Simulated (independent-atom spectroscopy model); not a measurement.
X-ray fluorescence of Zn₂SiO₄

Material: Zn₂SiO₄, density 4.664 g/cm³ (from a cell in the Crystallography Open Database). Simulated primary fluorescence of a thick homogeneous sample (Sherman equation, xraylib cascade cross sections); no secondary enhancement or detector response. Only a fixed set of main lines is modelled (Kα, Kβ; from Sc Lℓ, Lη, Lα, Lβ1-4,6,15, Lγ1-3; from Gd Mα and Mβ, which are rough), and Siegbahn partners within 80 eV are merged at their weighted mean. Lines under 1 keV or 0.3 % are left out.

Conditions: 15 keV photons, incidence 60°, take-off 40° from the surface.

| energy (keV) | assignment | relative intensity | depth (μm) |
| --- | --- | --- | --- |
| 8.631 | Zn Kα1,2 | 100.0 | 19 |
| 9.572 | Zn Kβ1,3 | 15.7 | 21 |

The depth is the 1/e sampling depth of each line in this geometry.

No peak is listed for Si, O: its lines are not excited, lie outside the range or fall under the cut.
